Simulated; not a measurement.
# La as a substitutional atom in several crystals

Calculated with a plane-wave PAW code (scalar-relativistic, PAW set soft_2), not measured. Atoms are relaxed in small periodic supercells at the host's cell. Formation energies are those of the neutral defect, with atoms from and to the elements' standard states and no corrections; they are left out where an element with a U changes, an open 4f shell is known to end too high at times, atoms moved far or the cell holds a carrier in a band. Distances are those to the atoms of the nearest element, out to 1.25 times the shortest (mean and range); atoms of other elements can lie among them. They are left out where the atom moved off its site or the cell is too small to hold the shell. Moments under 0.05 μB aren't shown.

| host | gap of the host (eV) | method | host atoms | formation energy (eV) | moment on the added atom (μB) | nearest element, host → defect (Å) | notes |
| --- | --- | --- | --- | --- | --- | --- | --- |
| TiO2 (group 141), on Ti | 2.1 | PBEsol | 30 | – | – | 6 O: 1.95 (1.93 to 1.98) → 2.25 (2.21 to 2.34) | b e f |
| ZnS (group 216), on Zn | 2.1 | PBEsol | 32 | – | 0.18 | 4 S: 2.32 → 2.70 | b e f |
| ZnS (group 216), on Zn | 2.0 | PBE | 32 | – | 0.16 | 4 S: 2.36 → 2.72 | b e f |
| Ga2O3 (group 12), on Ga | 2.0 | PBE | 40 | -2.23 | – | 6 O: 2.03 (1.97 to 2.11) → 2.36 (2.25 to 2.45) | c |
| GaN (group 186), on Ga | 1.9 | PBEsol | 36 | 0.82 | – | 4 N: 1.95 → 2.27 (2.26 to 2.29) | b |
| GaN (group 186), on Ga | 1.7 | PBE | 36 | ? | – | ? | b |
| GdBi2BrO4 (group 123), on Gd | 1.7 | r2SCAN | 16 | 0.19 | – | 8 O: 2.41 → 2.47 | a c d |
| GaP (group 216), on Ga | 1.6 | PBE | 32 | 0.47 | – | 4 P: 2.38 → 2.75 | b |

Notes: a, Gd without a U keeps its half-filled shell, but its 4f levels lie too near the Fermi level; b, atoms kept the symmetry of the start, so a distorted state could lie lower; c, one start alone; d, open f or d shells may hold a state above the lowest; e, state may not be the lowest; f, the neutral cell holds a carrier in a band of the host.

Fill in the withheld row.

formation energy (eV): 0.58; nearest element, host → defect (Å): 4 N: 1.97 → 2.29 (2.28 to 2.31).

Among the PBE rows the formation energy rises in the order Ga2O3 (group 12), on Ga (-2.23), GaP (group 216), on Ga (0.47), GaN (group 186), on Ga (0.58).

Caveats: small cells.

Time and hardware: 38 of the runs behind this took 0.66 s to 3.7 min of wall time each (median 6.6 s), on 8 threads of various Arm Neoverse and Intel Xeon processors. Among them: PBEsol cell relaxation (3 runs, 2 to 6 atoms), 1.5 to 12 s each; PBEsol single point (3 runs, 30 to 36 atoms), 1.9 to 5.1 s each; PBE phonon run, 6.2 s; PBEsol phonon run (2 runs), 3.9 to 59 s each; PBEsol relaxation (5 runs, 30 to 36 atoms), 17 s to 1.9 min each; r2SCAN relaxation (16 atoms), 3.7 min. Launch command of the longest: `dft run input.yaml --threads 8 --pin off --max-ram 14336MiB --backend cpu --events-out ev --progress --plain --runs-dir out`. This isn't a like-for-like benchmark. The machines were shared, so the times are rough. The program was a development build.
